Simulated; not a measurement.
# Cancellation of cutoff errors in Al₂Te₅

Level of theory: DFT PBE, scalar-relativistic, plane waves, PAW.

```xyz
7
Lattice="7.0442 -2.0945 0.0000 7.0442 2.0945 0.0000 -6.2279 0.0000 8.1426" Properties=species:S:1:pos:R:3 pbc="T T T"
Al    1.4947    0.0000    4.8701
Al    6.3657    0.0000    3.2725
Te    2.7501    0.0000    7.1146
Te    5.1103    0.0000    1.0280
Te    0.0000    0.0000    0.0000
Te   -1.1796    0.0000    4.8850
Te    9.0400    0.0000    3.2576
```

```
Γ-centred k-mesh : 8×8×4
occupation rule  : Gaussian smearing, 0.02 eV
spin treatment   : unpolarised
```

A second cell has all atoms moved and the lattice slightly strained:

```yaml
crystal:
  lattice:
    - [7.10550, -2.15246, 0.01184]
    - [7.07534, 2.05101, 0.03606]
    - [-6.24113, 0.09193, 8.02084]
  atoms:
    - { symbol: Al, position: [0.36762, 0.36064, 0.59075] }
    - { symbol: Al, position: [0.64054, 0.62878, 0.40517] }
    - { symbol: Te, position: [0.57700, 0.59728, 0.87965] }
    - { symbol: Te, position: [0.43719, 0.41015, 0.13095] }
    - { symbol: Te, position: [0.99345, 0.00384, 0.00178] }
    - { symbol: Te, position: [0.19925, 0.17977, 0.61563] }
    - { symbol: Te, position: [0.82316, 0.82236, 0.40040] }
```

It ran on a 6×6×4 mesh, another than the first cell's, which shifts the difference by nearly the same amount at every cutoff. Both were run at several values of the cutoff; energies per atom at zero smearing, errors against the largest value (600 eV), which isn't proved converged itself.

```
cutoff error, first cell (meV) error, second cell (meV)
200 eV                  5456.39                   5458.18
250 eV                   635.77                    636.00
300 eV                    53.79                     53.49
350 eV                     4.20                      4.14
420 eV                     0.81                      0.81
```

Problem. At the largest value the second cell lies 15.13 meV/atom above the first. What is the error of that difference at each value, and where does each quantity come within 1 meV/atom?

Solution. The error of the difference is the second cell's error less the first's:
| cutoff | difference (meV) | its error (meV) |
| --- | --- | --- |
| 200 eV | 16.92 | 1.79 |
| 250 eV | 15.36 | 0.23 |
| 300 eV | 14.83 | -0.30 |
| 350 eV | 15.07 | -0.06 |
| 420 eV | 15.13 | 0.00 |

The first cell's total energy stays within 1 meV/atom from 420 eV on, the difference from 250 eV on. Most of the error cancels, by a factor of about 181 in the median. A missing short wave mostly misdescribes the region near each nucleus, which both cells share; what doesn't cancel comes largely from the change of volume and bonding.

6 further runs of this set aren't shown.

Run times: 12 timed runs behind this (PBE single point; inputs of 7 atoms) needed 16 s to 2.1 min of wall time each (median 45 s), on 2 threads (processor not recorded). The program was a development build.
